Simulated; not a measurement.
**BaAlGeH: relaxation**

input.yaml:

```yaml
crystal:
  lattice:
    - [2.199459, 3.809573, 0.0]
    - [-2.199459, 3.809573, 0.0]
    - [0.0, 0.0, 5.280981]
  atoms:
    - { symbol: Ba, position: [0.0, 0.0, 0.0] }
    - { symbol: Al, position: [0.66667, 0.66666, 0.5395] }
    - { symbol: Ge, position: [0.33333, 0.33334, 0.4551] }
    - { symbol: H, position: [0.66667, 0.66666, 0.8703] }
  symmetry: { tolerance: 0.0003 }
kpoints:
  mp_grid: { grid: [6, 6, 6], shift: [0, 0, 0] }
magnetization:
  spin_polarized: false
scf:
  occupations: { method: fermi_dirac, width: 0.0309 }
  lower_state_search: "off"
hamiltonian:
  pseudopotentials: { kind: paw }
  xc: pbesol
basis:
  ecutwfc: 420
  fft_grid_basis: typed
relax:
  max_steps: 60
  cell: { p_target: 0.0 }
output:
  forces: true
  stress: true
  eigenvalues: true
  bader: true
  populations: true
  elf: true
  write_potential: true
  volumetric_format: npy
  dos:
    e_range: [-12, 8]
    de: 0.05
    projected: { site_lists: { Al: [Al], Ba: [Ba], Ge: [Ge], H: [H] } }
  write_density: true
checkpoint:
  read: saved_state
```

Launch command:

```bash
dft run input.yaml --threads 2 --pin off --max-ram 2560MiB --backend cpu --events-out ev --progress --plain --runs-dir out
```

Origin of the cell: a database entry, scaled a little.

The saved state is a converged single point of the same cell.

Excerpt of the output:

```
Warning: the atoms were moved onto the symmetric positions of the space group found under crystal.symmetry.tolerance 3.0e-4 (fractional; no operation is sought that the atoms, as they stand i […]
Pseudopotentials: kind: paw
Pseudopotential: Ba, paw, valence charge 10, recommended cutoff 420 eV (normal), Ba.paw
Pseudopotential: Al, paw, valence charge 3, recommended cutoff 420 eV (normal), Al.paw
Pseudopotential: Ge, paw, valence charge 14, recommended cutoff 420 eV (normal), Ge.paw
Pseudopotential: H, paw, valence charge 1, recommended cutoff 420 eV (normal), H.paw
Functional definition: PBEsol
  exchange = pbesol_x
  correlation = pbesol_c
Crystal: 4 atoms, lattice volume = 88.499 Å³
Basis set: ecut = 420 eV, 1751 PW (Γ), exchange–correlation on 60×60×72 points (8 copies of the dense FFT grid, shifted against one another)
Bands: 18, of which v1, the nominal top of the filled ones, is band 14 counted from 1 (13 counted from 0)
Symmetry: 6 space group operations
[… 14 lines left out …]
Initial density: read from a saved state, or passed on in memory by an earlier SCF of this step, an earlier step, the calling program or the single point that the run made first
Functional: x = pbesol(κ = 0.804, μ = 0.123457), c = pbesol(β = 0.046)
SCF iter   1: F=—  HF=-10658.492661 eV  Δρ=4.73e-4  dr2=1.36e-4
SCF iter   2: F=—  HF=-10658.492741 eV  Δρ=2.57e-4  dr2=4.23e-5
SCF iter   3: F=—  HF=-10658.492773 eV  Δρ=2.72e-5  dr2=8.23e-7
SCF iter   4: F=—  HF=-10658.492773 eV  Δρ=1.55e-5  dr2=1.82e-7
SCF iter   5: F=-10658.492773 eV  HF=-10658.492773 eV  Δρ=3.83e-6  dr2=1.62e-8
relax step   1: F+E_penalty+E_count = -10658.492773 eV  Δ(F+E_penalty+E_count) = +0.000e0 eV  max|allowed force component| = 4.863e-2 eV/Å  Δτ_max = 0.0000 Å  P = -2.913 GPa  Ω = 88.499 Å³  ( […]
relax step   2: F+E_penalty+E_count = -10658.500011 eV  Δ(F+E_penalty+E_count) = -7.238e-3 eV  max|allowed force component| = 5.217e-1 eV/Å  Δτ_max = 0.1096 Å  P = +1.874 GPa  Ω = 80.254 Å³ […]
relax step   3: F+E_penalty+E_count = -10658.521138 eV  Δ(F+E_penalty+E_count) = -2.113e-2 eV  max|allowed force component| = 4.447e-1 eV/Å  Δτ_max = 0.1757 Å  P = +0.540 GPa  Ω = 81.814 Å³ […]
relax step   4: F+E_penalty+E_count = -10658.548266 eV  Δ(F+E_penalty+E_count) = -2.713e-2 eV  max|allowed force component| = 1.155e-1 eV/Å  Δτ_max = 0.0836 Å  P = -0.125 GPa  Ω = 82.758 Å³ […]
relax step   5: F+E_penalty+E_count = -10658.551351 eV  Δ(F+E_penalty+E_count) = -3.084e-3 eV  max|allowed force component| = 4.393e-2 eV/Å  Δτ_max = 0.0261 Å  P = -0.040 GPa  Ω = 82.640 Å³ […]
relax step   6: F+E_penalty+E_count = -10658.551647 eV  Δ(F+E_penalty+E_count) = -2.966e-4 eV  max|allowed force component| = 2.053e-2 eV/Å  Δτ_max = 0.0098 Å  P = +0.021 GPa  Ω = 82.563 Å³ […]
relax step   7: F+E_penalty+E_count = -10658.551682 eV  Δ(F+E_penalty+E_count) = -3.484e-5 eV  max|allowed force component| = 7.801e-3 eV/Å  Δτ_max = 0.0015 Å  P = +0.006 GPa  Ω = 82.563 Å³ […]
relax step   8: F+E_penalty+E_count = -10658.550616 eV  Δ(F+E_penalty+E_count) = +1.066e-3 eV  max|allowed force component| = 8.075e-3 eV/Å  Δτ_max = 0.0000 Å  P = -0.006 GPa  Ω = 82.563 Å³  stress off target by 1.65e-2 GPa […]
SCF 8 converged in 5 iterations: F = -10658.550616 eV  dr2 = 1.80e-11
basis re-selected at this cell: Δ(F+E_penalty+E_count) = +1.066e-3 eV, ΔP = -0.012 GPa vs the last step (what re-selecting the basis moved, of the pressure what is left beyond the Pulay corre […]
SCF converged after 5 iterations
Free energy (F): -10658.550616 eV
Harris-Foulkes:  -10658.550616 eV  (|F-HF|=1.82e-12)
Internal energy: -10658.550616 eV  (E = F + TS)
E sigma→0 (E₀):  -10658.550616 eV
Entropy (-TS):   -0.000000 eV (-0.000 meV/atom)
Fermi energy:    8.245422 eV
--- Per-component energies (eV) ---
  E_band       = -176.988053
  E_kinetic    = 317.997930
  E_local      = -2957.209350  (includes V_loc(G=0)·N_el)
  E_nonlocal   = 490.268833
  E_hartree    = 1284.711129
  E_xc         = -291.040209
  E_vxc        = -242.375031  (∫ρ·V_xc dr)
  E_paw        = -7575.077941  (= ΣΔE_a)
  E_vpaw       = -355.091622  (= ΣTr[D̂ρ^β])
  E_aug_tail   = -0.000954  (compensation charges beyond the density's cutoff)
  E_ewald      = -1929.288561
  E_core_change = 1.088508  (= ΣΔE_core)
  E_smearing   = -0.000000  (= −TS)
  Σ components = -10658.550616   (vs F -10658.550616, Δ=0.00e0)
--- Forces (eV/Å), atoms counted from 1 ---
  atom   1  Ba     0.000000    -0.000000    -0.001522
  atom   2  Al    -0.000000     0.000000    -0.007561
  atom   3  Ge     0.000000    -0.000000     0.001010
  atom   4  H     -0.000000    -0.000000     0.008076
  max |Σ_I F_I| component: 2.49e-6 eV/Å
--- Stress (GPa, compression-positive) ---
       -0.016547      -0.000000      -0.000000
       -0.000000      -0.016547       0.000000
       -0.000000       0.000000       0.015768
  P = ⅓ Tr σ = -0.0058 GPa (-0.058 kbar)
--- Relaxed structure (7 steps of the walk, 7 accepted, 1 SCFs on fresh bases) ---
  F+E_penalty+E_count = -10658.550616 eV   max|allowed force component| = 8.075e-3 eV/Å   (the final SCF, on the basis selected at the relaxed cell)
  cell:  # Å, volume = 82.5628 Å³
    - [2.165621, 3.750965, -1.496e-17]
    - [-2.165621, 3.750965, 1.496e-17]
    - [-3.593e-17, 0.0, 5.081931]
  atoms:
    - { symbol: Ba, position: [4.475e-17, -1.815e-17, -0.002268] }
    - { symbol: Al, position: [0.666667, 0.666667, 0.536302] }
    - { symbol: Ge, position: [0.333333, 0.333333, 0.452246] }
    - { symbol: H, position: [0.666667, 0.666667, 0.878620] }
--- Löwdin populations: 4 sites ---
  site symbol       q [e]
     0     Ba      8.2238
     1     Al      3.1152
     2     Ge     14.9685
     3      H      1.3493
  spilling = 0.012258 (of n_electrons = 28.000000)
--- Bader charges: 4 sites ---
  site symbol  charge [e]  shift [e]
     0     Ba      1.1787     0.0000
     1     Al      1.6031     0.0021
     2     Ge     -2.0095     0.0022
     3      H     -0.7724     0.0000
  estimated error of the sums over rays = 8.3e-4 e
```

Before:

Space group P3m1 (No. 156); the run's cell has a = 4.399 Å, b = 4.399 Å, c = 5.281 Å, α = 90.00°, β = 90.00°, γ = 60.00°. Shortest distances: Al–H 1.75 Å, Al–Ge 2.58 Å, Ba–H 2.63 Å, Ge–H 3.36 Å, Ba–Ge 3.50 Å, Al–Ba 3.52 Å.

After:

Space group P3m1 (No. 156); the run's cell has a = 4.331 Å, b = 4.331 Å, c = 5.082 Å, α = 90.00°, β = 90.00°, γ = 60.00°. Shortest distances: Al–H 1.74 Å, Al–Ge 2.54 Å, Ba–H 2.57 Å, Ge–H 3.31 Å, Ba–Ge 3.40 Å, Al–Ba 3.43 Å.

```yaml
Free_energy_lowered_by: 14.5 meV/atom
Volume_change: -6.71 %
Final_pressure: -0.01 GPa
Relaxation_steps_listed: 8
Formation_energy_elements_under_the_same_functional_gases_as_molecules_uncorrected: -0.572 eV/atom
```

Caveats: the relaxation held the start's symmetry, so the end may be a saddle point.

It ran for 60 s on 2 threads of Arm Neoverse V1, with other jobs on the host, peak memory 0.44 GiB, from a saved density.
